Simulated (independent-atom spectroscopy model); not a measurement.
LiOsF₆: electron backscattering and penetration

Material: LiOsF₆, density 5.236 g/cm³ (from a DFT-relaxed cell). Simulated by single-scattering Monte Carlo in a thick homogeneous target (6000 tracks per energy, so values carry statistical noise): Dirac partial-wave elastic cross sections of free atoms and continuous slowing down by the Joy-Luo formula, without straggling or secondary electrons. Tracks are followed down to 3 % of the beam energy or 100 eV, whichever is larger.

Beam tilt 0° from the normal.

| beam (keV) | backscatter coefficient | mean exit energy / beam energy | depth holding 99 % of tracks (nm) | median deposition depth (nm) | radius holding 90 % of exits (nm) |
| --- | --- | --- | --- | --- | --- |
| 7 | 0.32 | 0.71 | 350 | 110 | 170 |
| 20 | 0.35 | 0.72 | 1800 | 560 | 970 |
| 50 | 0.37 | 0.73 | 8200 | 2400 | 4400 |

Run: 1.7 s of CPU time on 1 thread of Intel(R) Xeon(R) Processor @ 2.60GHz (shared host), peak memory 0.87 GiB.
